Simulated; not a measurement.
**CuPd (Skaergaardite) under changes of volume**

One of the cells (13.339 Å³/atom); the others are scaled copies at fixed shape and fractional positions:

```
Pd Cu
1.0
     2.98800    0.00000    0.00000
     0.00000    2.98800    0.00000
     0.00000    0.00000    2.98800
Pd Cu
1 1
Direct
  0.50000 0.50000 0.50000
  0.00000 0.00000 0.00000
```

| Item | Value |
| --- | --- |
| Program | unnamed code |
| Functional | HSE06 |
| Potentials or basis | built-in PAW |
| Cutoff | 420 eV (not typed: the program's choice for these potentials) |
| k mesh | 6 × 6 × 6 |
| Occupations | fermi-dirac, width 0.05 eV |
| Spin | no spin polarisation |

```tsv
volume (Å³/atom)	energy over the lowest point (meV/atom)	pressure (GPa)
12.538	38.14	13.7
12.805	19.03	9.3
13.072	6.82	5.4
13.339	?	?
13.605	0.00	-1.1
13.872	4.10	-3.8
14.139	12.33	-6.1
```

Problem. What does the run at 13.339 Å³/atom give?

Solution. Energy over the lowest point 0.80 meV/atom; pressure 2.0 GPa.

Worked out: A Birch-Murnaghan fit of order 3 (a polynomial in V^(-2/3)) to the other rows has its minimum at 13.51 Å³/atom with B0 = V·E''(V) = 151 GPa and B' = 5.3. It gives 0.73 meV/atom at 13.339 Å³/atom, against the run's 0.80, and -dE/dV = 2.0 GPa, against 2.0.

Energies are extrapolated to zero smearing.

Caveats: the PAW data sets come from PBE, with cores solved anew for the run's functional, which leaves a small shift of forces and pressure; the thresholds are loose for stress.

Time and hardware: 7 timed runs behind this (HSE06 single point; inputs of 2 atoms) needed 15 to 19 s of wall time each (median 17 s), on one NVIDIA H100 GPU, with 2 threads of AMD EPYC 7R13 (Zen 3). The hosts were shared, so the times are rough. The program was a development build.
